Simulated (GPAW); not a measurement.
# TePt (R-3m) in GPAW: reference runs

Reference runs on TePt: the cell as given.

All numbers are computed with GPAW 26.7.0; they aren't measurements. Logs are shortened: lines on timing, memory, paths and dates and some standing lists are left out, and cuts for length are marked. The log counts tension as positive stress, the text compression.

### 1 The structure

It takes space group R-3m (No. 166, trigonal). Conventional cell: a = 3.963 Å, b = 3.963 Å, c = 19.983 Å, α = 90.00°, β = 90.00°, γ = 120.00°. Around Pt (site symmetry 3m) lie 3 Te at 2.59 Å and 3 Pt at 2.72 Å. Te (site symmetry 3m) has 3 Pt at 2.59 Å as nearest neighbours.

### 2 Single point, PBE

The input, run.py:

```python
from ase import Atoms
from ase.dft.bandgap import bandgap
from ase.io import write
from ase.units import Bohr, GPa
from gpaw import GPAW, PW
from gpaw.elf import elf_from_dft_calculation

atoms = Atoms(['Pt', 'Pt', 'Te', 'Te'],
              cell=[[1.9815661262, 1.1440577364, 6.6610334788],
                    [-1.9815661262, 1.1440577364, 6.6610334788],
                    [0.0, -2.2881154728, 6.6610334788]],
              scaled_positions=[[0.1296666667, 0.1296666667, 0.1296666667],
                                [0.8703333333, 0.8703333333, 0.8703333333],
                                [0.402, 0.402, 0.402],
                                [0.598, 0.598, 0.598]],
              pbc=True)

calc = GPAW(mode=PW(600),
            xc='PBE',
            kpts={'size': (8, 8, 8), 'gamma': True},
            occupations={'name': 'fermi-dirac', 'width': 0.05},
            nbands=39,
            convergence={'density': 1e-05, 'energy': 1e-05},
            maxiter=150,
            txt='gpaw.txt')
atoms.calc = calc
energy = atoms.get_potential_energy()
forces = atoms.get_forces()
stress = atoms.get_stress()
calc.write('gs.gpw')
write('result.traj', atoms)
print(f'Energy: {energy:.6f} eV')
print('Forces (eV/A):')
print(forces.round(4))
print('Stress (GPa):', (stress / GPa).round(3))
print('Fermi level:', round(calc.get_fermi_level(), 4), 'eV')
print(f'Gap: {bandgap(calc)[0]:.4f} eV, direct: {bandgap(calc, direct=True)[0]:.4f} eV')

# fields on the real-space grid
write('density.cube', atoms, data=calc.get_pseudo_density() * Bohr**3)
write('potential.cube', atoms, data=calc.get_electrostatic_potential())
write('elf.cube', atoms, data=elf_from_dft_calculation(calc).data)
```

Potentials or basis: GPAW PAW data sets (gpaw-data 1.2.1), pw.

Launch:

```console
$ OMP_NUM_THREADS=1 python run.py
```

gpaw.txt:

```text
__  _  _
 | _ |_)|_||  |
 |__||  | ||/\| - 26.7.0

Input parameters:
  mode=PW(ecut=600.0),
  convergence={'density': 1e-05, 'energy': 1e-05},
  kpts=MonkhorstPack(size=(8, 8, 8), gamma=True),
  maxiter=150,
  nbands=39,
  occupations=Occupations(name='fermi-dirac', width=0.05),
  xc=XC(name='PBE')

Diagonalizing LCAO Hamiltonian
Converting LCAO to pw mode

       Pt

       Te

       Te

       Pt

Atoms  # Å, Bohr magnetons
|   | symbol |         x |         y |         z |    initial magnetic moments |
|---|--------|-----------|-----------|-----------|-----------------------------|
| 0 |     Pt | -0.000000 | -0.000000 |  2.591142 | ( 0.0000,  0.0000,  0.0000) |
| 1 |     Pt | -0.000000 |  0.000000 | 17.391958 | ( 0.0000,  0.0000,  0.0000) |
| 2 |     Te | -0.000000 | -0.000000 |  8.033206 | ( 0.0000,  0.0000,  0.0000) |
| 3 |     Te | -0.000000 |  0.000000 | 11.949894 | ( 0.0000,  0.0000,  0.0000) |

Unit cell  # Å
| periodic |         x |         y |        z |  lengths |    angles |
|----------|-----------|-----------|----------|----------|-----------|
|      yes |  1.981566 |  1.144058 | 6.661033 | 7.043070 | 32.681558 |
|      yes | -1.981566 |  1.144058 | 6.661033 | 7.043070 | 32.681558 |
|      yes |  0.000000 | -2.288115 | 6.661033 | 7.043070 | 32.681558 |

Number of symmetries: 12
Symmetry operations  # r_c * U_cc + t_c -> r_c
|    | kind |            matrix            |
|----|------|------------------------------|
|  0 |  E   |  1, 0, 0,  0, 1, 0,  0, 0, 1 |
|  1 |  σ   |  1, 0, 0,  0, 0, 1,  0, 1, 0 |
|  2 |  σ   |  0, 1, 0,  1, 0, 0,  0, 0, 1 |
|  3 |  C3  |  0, 1, 0,  0, 0, 1,  1, 0, 0 |
|  4 |  C3  |  0, 0, 1,  1, 0, 0,  0, 1, 0 |
|  5 |  σ   |  0, 0, 1,  0, 1, 0,  1, 0, 0 |
|  6 |  C2  |  0, 0,-1,  0,-1, 0, -1, 0, 0 |
|  7 |  S6  |  0, 0,-1, -1, 0, 0,  0,-1, 0 |
|  8 |  S6  |  0,-1, 0,  0, 0,-1, -1, 0, 0 |
|  9 |  C2  |  0,-1, 0, -1, 0, 0,  0, 0,-1 |
| 10 |  C2  | -1, 0, 0,  0, 0,-1,  0,-1, 0 |
| 11 |  i   | -1, 0, 0,  0,-1, 0,  0, 0,-1 |

BZ-sampling:
  Number of BZ points: 512
  Number of IBZ points: 65

  Monkhorst-Pack size: [8, 8, 8]
  Monkhorst-Pack shift: [0.0625, 0.0625, 0.0625]

K-points  # in reciprocal-cell coordinates
|     |                                coordinates |     weight |
|-----|--------------------------------------------|------------|
|   0 | (  0.00000000,   0.00000000,   0.00000000) | 0.00195312 |
|   1 | (  0.12500000,   0.00000000,  -0.12500000) | 0.01171875 |
|   2 | (  0.12500000,   0.00000000,   0.00000000) | 0.01171875 |
|   3 | (  0.12500000,   0.12500000,  -0.12500000) | 0.01171875 |
|   4 | (  0.12500000,   0.12500000,   0.00000000) | 0.01171875 |
|   5 | (  0.12500000,   0.12500000,   0.12500000) | 0.00390625 |
|   6 | (  0.25000000,  -0.12500000,  -0.12500000) | 0.01171875 |
|   7 | (  0.25000000,   0.00000000,  -0.25000000) | 0.01171875 |
|   8 | (  0.25000000,   0.00000000,  -0.12500000) | 0.02343750 |
|   9 | (  0.25000000,   0.00000000,   0.00000000) | 0.01171875 |
| ... |                                            |            |
|  64 | (  0.50000000,   0.50000000,   0.50000000) | 0.00195312 |

Plane wave coefficients: 3041
Cutoff: 600.0 eV

Spin-components: 1 (collinear spins)
Bands:           39
Projectors:      22
Spin-degeneracy: 2
Datatype:        complex128

Parallelization:
  kpt:    1
  domain: 1
  band:   1

Density:
  Valence electrons: 44.0
  Components: 1
  Grid points: [40 40 40]
  Charge: 0.0  # |e|

Potential:
  Grid points: [40 40 40]

species:
  Pt:
    name:    Platinum
    Z:       78.0
    valence: 16
    core:    62
    charge:  0.0  # [|e|]
    compensation charges:
      type: gauss
      rc: 0.41  # [Å]
      lmax: 2
    cutoffs:
      filter: 2.26  # [Å]
      core: 2.26  # [Å]
    projectors
    | kind |    occ | energy [eV] | rcut [Å] |
    |------|--------|-------------|----------|
    |   6s |  1.000 |      -5.628 |    1.307 |
    |   5p |  6.000 |     -56.051 |    1.371 |
    |   6p |  0.000 |      -0.845 |    1.371 |
    |   5d |  9.000 |      -6.153 |    1.307 |
    |    s |        |      21.583 |    1.307 |
    |    d |        |      21.058 |    1.307 |

    Using partial waves for Pt as LCAO basis

  Te:
    name:    Tellurium
    Z:       52.0
    valence: 6
    core:    46
    charge:  0.0  # [|e|]
    compensation charges:
      type: gauss
      rc: 0.36  # [Å]
      lmax: 2
    cutoffs:
      filter: 2.09  # [Å]
      core: 3.17  # [Å]
    projectors
    | kind |    occ | energy [eV] | rcut [Å] |
    |------|--------|-------------|----------|
    |   5s |  2.000 |     -15.089 |    1.180 |
    |   5p |  4.000 |      -5.955 |    1.196 |
    |    s |        |      12.123 |    1.180 |
    |    p |        |      21.256 |    1.196 |
    |    d |        |       0.000 |    1.238 |

    Using partial waves for Te as LCAO basis

Reference energy: -1370332.092403  # eV

eigensolver:
  PPCG
  Converge bands: occupied
  niter=2

density mixing:
  MSR1-Mixer
  Pratt-step length: 0.05
  Maximum mixing coefficient: 0.75
  Old densities: 10
  SVD Regularization: 0.005
  Good broyden scale: 1.0
  Trust region scale: 1.0
  Backstep threshold: 4.0
  History deletion threshold: 6.0
  Fourier metric: weight=20.0, sigma=0.015

occupation numbers:
  Fermi-Dirac:
    width: 0.0500  # eV

poisson solver:
  ecut: 4800.0  # eV

xc functional:
  name: PBE with 2 nearest neighbor stencil

convergence criteria:
[... 6 lines left out ...]
|iter     | |      energy | eigst |  dens |
|---------|-|-------------|-------|-------|
|iter:   1| |  -21.120477 | +0.50 |       |
|iter:   2| |  -21.212821 | -1.40 | -1.23 |
|iter:   3| |  -21.335791 | -1.33 | -1.23 |
|iter:   4| |  -20.673657 | -1.88 | -1.30 |
|iter:   5| |  -20.645151 | -2.66 | -1.95 |
|iter:   6| |  -20.630673 | -3.42 | -2.07 |
|iter:   7| |  -20.630767 | -4.20 | -2.74 |
|iter:   8| |  -20.630809c| -5.68 | -3.52 |
|iter:   9| |  -20.630814c| -6.48 | -3.98 |
|iter:  10| |  -20.630814c| -7.83c| -4.64 |
|iter:  11| |  -20.630814c| -7.79c| -5.03c|

Converged in 11 steps
Energy contributions relative to reference atoms: (reference = -1370332.092403)

Energy contributions:
  Kinetic:           3.422739
  Coulomb:          -5.704085
  Zero:             -0.918833
  External:          0.000000
  Xc:              -17.422187
  Entropy:          -0.016895
  Spinorbit:         0.000000
  ----------------------------
  Free energy:     -20.639261
  Extrapolated:    -20.630814

dipole moment: (0.000000, 0.000000, -0.000559)  # |e|*Ang

Fermi level: 8.585
Eigenvalues  # (at kpt = [0.000, 0.000, 0.000])
| band index |      eig [eV] | occ [0-2] |
|------------|---------------|-----------|
|          0 |       -44.299 |     2.000 |
|        ... |               |           |
|         11 |         3.742 |     2.000 |
|         12 |         3.742 |     2.000 |
|         13 |         4.191 |     2.000 |
|         14 |         5.519 |     2.000 |
|         15 |         5.519 |     2.000 |
|         16 |         6.549 |     2.000 |
[... 8 lines left out ...]
|         25 |        13.220 |     0.000 |
|         26 |        14.673 |     0.000 |
|        ... |               |           |
|         38 |        20.511 |     0.000 |

No gap
No difference between direct/indirect transitions

Forces  # eV/Ang
|       x |        y |        z |
|---------|----------|----------|
| 0.00000 |  0.00000 |  0.09608 |  # Pt   0
| 0.00000 | -0.00000 | -0.09608 |  # Pt   1
| 0.00000 |  0.00000 | -0.31395 |  # Te   2
| 0.00000 |  0.00000 |  0.31395 |  # Te   3

Stress tensor  # eV/Ang^3
|         x |         y |         z |
|-----------|-----------|-----------|
| -0.028284 |  0.000000 | -0.000000 |
|  0.000000 | -0.028284 |  0.000000 |
| -0.000000 |  0.000000 | -0.022003 |

# Writing to gs.gpw (mode='')
```

Wall time 5.3 min (1 thread of Arm Neoverse V2, shared host); peak memory 0.4 GiB.

What came out:

```
Free energy            : -20.6393 eV
Pressure               : 4.2 GPa
Largest force          : 0.314 eV/Å
Band gap on the k mesh : none (metal or under the smearing width)
```

Forces in eV/Å, atoms in the order of the input:
```
Pt   0.000  0.000  0.096
Pt   0.000  0.000 -0.096
Te   0.000  0.000 -0.314
Te   0.000  0.000  0.314
```

Levels at points of the mesh, in eV from the Fermi level:
| k point | band 20 | band 21 | band 22 | band 23 | band 24 | band 25 |
| --- | --- | --- | --- | --- | --- | --- |
| (0.00, 0.00, 0.00) | 0.68 | 0.68 | 0.87 | 1.32 | 2.83 | 2.83 |
| (0.50, 0.00, 0.00) | -2.01 | -1.91 | -1.04 | 0.31 | 1.33 | 2.01 |
| (0.50, 0.50, 0.00) | -1.85 | -1.73 | -1.33 | -1.16 | 2.50 | 3.84 |
| (0.50, 0.50, 0.50) | -1.62 | 1.25 | 1.25 | 1.94 | 1.94 | 3.54 |

Caveat: the program warned that so skewed a cell can give wrong results.
